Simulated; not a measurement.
Clean, relaxed (010) surface of TiAl2, space group Cmmm (No. 65) (top face towards +c; atoms held fixed, by place in the list: 1, 2, 3, 4):

```
CELL_PARAMETERS angstrom
3.93327 0.00000 0.00000
0.00000 4.00775 0.00000
0.00000 0.00000 23.07474
ATOMIC_POSITIONS crystal
Al 0.50000 0.00000 0.36837
Al 0.00000 0.50000 0.36837
Ti 0.00000 0.00000 0.45052
Al 0.50000 0.50000 0.45941
Al 0.00000 0.50000 0.54248
Ti 0.50000 0.00000 0.54972
Al 0.00000 0.00000 0.63424
Al 0.50000 0.50000 0.63443
```

These are results of an electronic-structure code, DFT PBE, scalar-relativistic, plane waves, PAW, not measurements. Settings: cutoff 420 eV, Γ-centred mesh 7×7×1 on the computed 8-atom cell, Gaussian smearing of 0.10 eV; no spin polarisation. The cell repeats along c with a dipole correction in the vacuum.

H (atom) is adsorbed on the top face, one adsorbate per 15.8 Å², and relaxed from 3 starting sites (fractions of a and b). E_ads counts from the clean slab and the free adsorbate (spin-polarised where it has unpaired electrons); negative means bound. Heights count from the highest slab atom after relaxation. Δφ is the top face's. Δp counts per cell along +c. Bonded neighbours lie within 1.25 times the sum of covalent radii (1.35 for H) and, on that scale, within 12 % of the closest. With the adsorbate the cell is lengthened along c to keep the vacuum.

```json
{"start": "top (Al) at (0.50, 0.50)", "ends at": "(0.50, 0.50), 1 bonded neighbour (Al)", "E_ads (eV)": "-2.27", "height (Å)": "1.61", "shortest contact": "H–Al 1.61 Å", "Δφ (eV)": "+0.70", "Δp (e·Å)": "-0.058"}
{"start": "bridge (Al-Al) at (0.25, 0.75)", "ends at": "(0.15, 0.63), 2 bonded neighbours (Al)", "E_ads (eV)": "-2.33", "height (Å)": "1.14", "shortest contact": "H–Al 1.83 Å", "Δφ (eV)": "-0.63", "Δp (e·Å)": "+0.054"}
{"start": "hollow (over Ti) at (0.50, 0.00)", "ends at": "(0.50, 0.00), 1 bonded neighbour (Ti)", "E_ads (eV)": "-1.77", "height (Å)": "-0.13", "shortest contact": "H–Ti 1.82 Å", "Δφ (eV)": "+0.10", "Δp (e·Å)": "-0.011"}
```

Among the sites tried, the lowest end comes from the bridge (Al-Al) at (0.25, 0.75) start; other sites may lie lower.

Each end is the local minimum or symmetric point that its start leads to. The slab is only 6.1 Å thick, so the energies aren't converged with thickness.

The adsorbed runs have no spin polarisation, so weakly bound open-shell ends lie too high.

Wall times, where recorded: PBE single point, 23 s on one thread; PBE relaxation (4 runs, 8 to 9 atoms), 13 s to 1.7 min each on 1 to 2 threads; PBE cell relaxation (6 atoms), 4.3 min on one thread. They ran on Intel Xeon 6975P-C (Granite Rapids) or Intel Xeon at 2.5 GHz (Skylake/Cascade Lake), where recorded. Launch command of the longest: `dft run input.yaml --threads 1 --pin off --max-ram 2560MiB --backend cpu --events-out ev --progress --plain --runs-dir out`. Each time covers all that its run computed. Some hosts were shared, and the program was a development build.
